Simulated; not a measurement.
The cell is COD entry 9008696, as deposited and not checked against the literature; nothing was relaxed.

TePb: DFT, PBE, PAW with the program's default frozen-core files, scalar-relativistic.

Command: `dft run input.yaml --threads 1 --pin off --max-ram 2048MiB --backend cpu --events-out ev --progress --plain --runs-dir out` The run took 32 s on 1 thread of Intel(R) Xeon(R) Platinum 8259CL CPU @ 2.50GHz (Skylake/Cascade Lake) (shared host), peak memory 0.51 GiB.

```yaml
crystal:
  lattice:
    - [0.0, 3.227, 3.227]
    - [3.227, 0.0, 3.227]
    - [3.227, 3.227, 0.0]
  atoms:
    - { symbol: Te, position: [0.5, 0.5, 0.5] }
    - { symbol: Pb, position: [0.0, 0.0, 0.0] }
kpoints:
  mp_grid: { grid: [10, 10, 10] }
  band_path:
    path:
      - [0.0, 0.0, 0.0]
      - [0.5, 0.0, 0.5]
      - [0.625, 0.25, 0.625]
      - [0.375, 0.375, 0.75]
      - [0.0, 0.0, 0.0]
      - [0.5, 0.5, 0.5]
      - [0.5, 0.25, 0.75]
      - [0.5, 0.0, 0.5]
    npoints: 14
scf:
  occupations: { method: fermi_dirac, width: 0.03 }
hamiltonian:
  xc: pbe
  pseudopotentials: { kind: paw }
output:
  forces: true
  stress: true
  eigenvalues: true
  efg: { contact_densities: true }
  populations: true
  bader: true
  dos: { projected: true, de: 0.2, e_range: [-14, 8] }
  write_density: true
  write_potential: true
  elf: true
  volumetric_format: npy
```

Output:

```
Te, Pb: output.efg is read without spin–orbit coupling, which moves field gradients at and beside such atoms by some per cent and up to a factor of two; PAW files take it under magnetization.noncollinear and magnetization.spin_orbit
Engine: dft
Pseudopotentials: kind: paw
Pseudopotential: Te, paw, valence charge 16, recommended cutoff 420 eV (normal)
Pseudopotential: Pb, paw, valence charge 14, recommended cutoff 420 eV (normal)
Functional definition: PBE
  parameter kappa = 0.804
  parameter beta = 0.06672455060314922
  exchange = pbe_x(kappa = kappa, mu = beta*pi^2/3)
  correlation = pbe_c(beta = beta)
Crystal: 2 atoms, lattice volume = 67.209 Å³
Basis set: ecut = 420 eV, 1363 PW (Γ), exchange–correlation on 64×64×64 points (8 copies of the dense FFT grid, shifted against one another)
Bands: 19, of which v1, the nominal top of the filled ones, is band 15 counted from 1 (14 counted from 0)
Symmetry: 48 space group operations
Space group: Fm-3m (ITA 225), of the structure as read, at distance tolerance 4.1e-5 Å
k-points: 47 of 1000
Non-local potential: Te, projectors of the file, l = 0: 2, l = 1: 2, l = 2: 2, l = 3: 2
Non-local potential: Pb, projectors of the file, l = 0: 2, l = 1: 2, l = 2: 2, l = 3: 2
PAW form: soft (Blöchl's): semilocal exchange-correlation on the pseudo side does not see the compensation charge
PAW one-centre angular grid: Te, 590 points (default); XC on 64 Gauss nodes
PAW one-centre angular grid: Pb, 590 points (default); XC on 64 Gauss nodes
Initial density: superposition of atomic densities (neutral atoms: chi_scale 0, normalization atom), corrected by the library's trained network
Initial wavefunctions: pseudopotential atomic-orbital guess
Functional: x = pbe(κ = 0.804, μ = 0.2195149727645171), c = pbe(β = 0.06672455060314922)
SCF iter   1: F=—  HF=-18887.162855 eV  |F-HF|=—  |Δ(HF+E_count)|=         —  Δρ=5.12e-4  dr2=1.74e-4  ethr=1.77e-3  ⟨swp⟩=6.6  Hψ=4661  notcnv=0
preconditioner: auto → none  [insulator: Δε(μ)=0.720 eV  Ē_g=14.741 eV  σ=0.030 eV  W_gap=1.00  n_scr=14 (ndim 8)  ℏωp=20.3 eV  f_vac=0.014  D(μ)=0.00/eV (n_scr^D=0)  ε∞_Penn≈2.9]
SCF iter   2: F=—  HF=-18887.160995 eV  |F-HF|=—  |Δ(HF+E_count)|=   1.86e-3  Δρ=3.83e-4  dr2=8.35e-5  ethr=5.81e-7  ⟨swp⟩=3.0  Hψ=2442  notcnv=0
SCF iter   3: F=—  HF=-18887.160990 eV  |F-HF|=—  |Δ(HF+E_count)|=   5.70e-6  Δρ=1.91e-4  dr2=1.53e-5  ethr=2.78e-7  ⟨swp⟩=2.0  Hψ=1252  notcnv=0
SCF iter   4: F=—  HF=-18887.161016 eV  |F-HF|=—  |Δ(HF+E_count)|=   2.61e-5  Δρ=6.96e-5  dr2=3.66e-6  ethr=5.11e-8  ⟨swp⟩=2.0  Hψ=1598  notcnv=0
SCF iter   5: F=—  HF=-18887.161014 eV  |F-HF|=—  |Δ(HF+E_count)|=   1.93e-6  Δρ=3.30e-5  dr2=8.49e-7  ethr=1.22e-8  ⟨swp⟩=2.0  Hψ=1577  notcnv=0
SCF iter   6: F=-18887.161013 eV  HF=-18887.161013 eV  |F-HF|=9.81e-8  |Δ(HF+E_count)|=   2.71e-7  Δρ=1.04e-5  dr2=8.12e-8  ethr=3.33e-10  ⟨swp⟩=8.1  Hψ=6932  notcnv=0
SCF 1 converged in 6 iterations: F = -18887.161013 eV  dr2 = 8.12e-8
  greatest PAW one-centre occupation: 0.998 electrons in one spin orbital (limit 2), on the Te atom at site 0 (counted from 0), in its partial waves of l = 2
NSCF: frozen V_eff on 99 k-points
SCF converged after 6 iterations
Free energy (F): -18887.161013 eV
Harris-Foulkes:  -18887.161013 eV  (|F-HF|=9.81e-8)
Internal energy: -18887.161013 eV  (E = F + TS)
E sigma→0 (E₀):  -18887.161013 eV
Entropy (-TS):   -0.000000 eV (-0.000 meV/atom)
Fermi energy:    9.128202 eV
--- Per-component energies (eV) ---
  E_band       = -315.069201
  E_kinetic    = 468.489829
  E_local      = -2379.856489  (includes V_loc(G=0)·N_el)
  E_nonlocal   = 39.827633
  E_hartree    = 1253.017329
  E_xc         = -345.622742
  E_vxc        = -237.193769  (∫ρ·V_xc dr)
  E_paw        = -15066.560963  (= ΣΔE_a)
  E_vpaw       = -712.353255  (= ΣTr[D̂ρ^β])
  E_aug_tail   = -0.000136  (compensation charges beyond the density's cutoff)
  E_ewald      = -2856.455476
  E_smearing   = -0.000000  (= −TS)
  E_closure    = 0.000000  (closes the sum)
  Σ components = -18887.161013   (vs F -18887.161013, Δ=0.00e0)
--- Forces (eV/Å), atoms counted from 1 ---
  atom   1  Te     0.00000000    -0.00000000     0.00000000
  atom   2  Pb    -0.00000000     0.00000000     0.00000000
  max |Σ_I F_I| component: 3.80e-29 eV/Å
--- Stress (GPa, compression-positive) ---
        2.307276       0.000000       0.000000
       -0.000000       2.307276       0.000000
        0.000000      -0.000000       2.307276
  P = ⅓ Tr σ = 2.3073 GPa (23.073 kbar)
--- PAW observables at the nuclei: V_zz in 10²¹ V/m², potentials from the cell's mean, atoms counted from 1 ---
  atom   1  Te V_zz =    +0.000000   η = 0.0000   by run symmetry: forbidden
            electrostatic potential = -8649.370321 V   contact ρ = 1468733.259300 e/Å³
  atom   2  Pb V_zz =    +0.000000   η = 0.0000   by run symmetry: forbidden
            electrostatic potential = -17478.615871 V   contact ρ = 16532649.645103 e/Å³
--- Band table (eV; the first three rows and the last of 47) ---
  k-point 0: bands = ["-27.4138", "-27.4138", "-27.4084", "-27.4084", "-27.4084", "-7.9735", "-7.9735", "-7.9649", "-7.9649", "-7.9649", "-3.2915", "3.1820", "7.3962", "7.3962", "7.3962", "12.8431", "12.8431", "12.8431", "14.5709"]
  k-point 1: bands = ["-27.4138", "-27.4138", "-27.4083", "-27.4083", "-27.4083", "-7.9747", "-7.9747", "-7.9646", "-7.9635", "-7.9635", "-3.2051", "2.8891", "7.4217", "7.4217", "7.5646", "12.2977", "12.4319", "12.4319", "14.4280"]
  k-point 2: bands = ["-27.4138", "-27.4138", "-27.4083", "-27.4082", "-27.4082", "-7.9787", "-7.9787", "-7.9640", "-7.9593", "-7.9593", "-2.9523", "2.1763", "7.5006", "7.5006", "7.9201", "11.3407", "11.6214", "11.6214", "14.4967"]
  k-point 46: bands = ["-27.4140", "-27.4135", "-27.4082", "-27.4078", "-27.4075", "-8.0213", "-7.9742", "-7.9629", "-7.9518", "-7.9387", "-1.4585", "0.8376", "4.7068", "5.2121", "7.9783", "10.9304", "13.4433", "14.4781", "15.0863"]
--- Löwdin populations: 2 sites ---
  site symbol       q [e]
     0     Te     16.1702
     1     Pb     13.7740
  spilling = 0.001861 (of n_electrons = 30.000000)
--- Bader charges: 2 sites ---
  site symbol  charge [e]  shift [e]
     0     Te     -0.6873     0.0000
     1     Pb      0.6873     0.0000
  estimated error of the sums over rays = 3.0e-4 e
```

populations.tsv:

```
# site	symbol	l	j	q
# orbitals = lowdin
# n_electrons = 30.000000
# spilling = 0.001861
0	Te	0_5S	-	1.791048
0	Te	1_5P	-	4.380911
0	Te	2_4D	-	9.998249
1	Pb	0_6S	-	1.942266
1	Pb	1_6P	-	1.834600
1	Pb	2_5D	-	9.997090
```

bader_charges.tsv:

```
# site	symbol	x_ang	y_ang	z_ang	partial_charge_e	electrons	volume_ang3	relative_density_drop	shared_charge_e	partial_wave_shift_e
# quadrature_error_electrons = 3.0e-4
0	Te	3.2270	3.2270	3.2270	-0.68732	52.68732	39.35	-	-0.68732	0.00000
1	Pb	0.0000	0.0000	0.0000	0.68732	81.31268	27.86	-	0.68732	0.00000
```
